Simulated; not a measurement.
Migration of Li in C

These are results of DFT PBE+D3(BJ), scalar-relativistic, plane waves, PAW, not measurements. Run with 420 eV cutoff, 2×2×2 k-mesh, shifted by half a step, Gaussian smearing of 0.02 eV, no spin polarisation.

Host crystal, relaxed:

```yaml
crystal:
  lattice:
    - [2.13468, -1.23246, -0.01079]
    - [2.13468, 1.23246, -0.01079]
    - [-1.40161, 0.00000, 3.38107]
  atoms:
    - { symbol: C, position: [0.83337, 0.83337, 0.00011] }
    - { symbol: C, position: [0.16663, 0.16663, 0.99989] }
```

In a supercell of 32 host sites, interstitial Li hops to an equivalent place, moving 1.44 Å between the relaxed ends. Climbing-image nudged elastic band at fixed cell with images 0 (start) to 6 (end), the path measured over all atoms, converged to 0.05 eV/Å; the order of the saddle wasn't checked, and the small cell leaves errors of about a tenth of an eV.

Supercell rows in host cell vectors: 1 1 -1; 1 -3 -1; -3 1 -1. Li was set at (0.250, 0.417, 0.562) of the host cell.

At the relaxed start Li has 1 C at 2.01 Å, 5 C at 2.20 Å, 1 C at 2.21 Å, 2 C at 2.40 Å, 1 C at 2.41 Å.

**Question.** How high is the barrier, and where does the atom pass?

**Answer.** 0.13 eV at image 3, where Li has 2 C at 2.02 Å, 4 C at 2.21 Å, 2 C at 2.59 Å, 2 C at 2.60 Å.

Cost: 1 run of about 6.3 core-minutes, on Arm Neoverse V1 (shared hosts).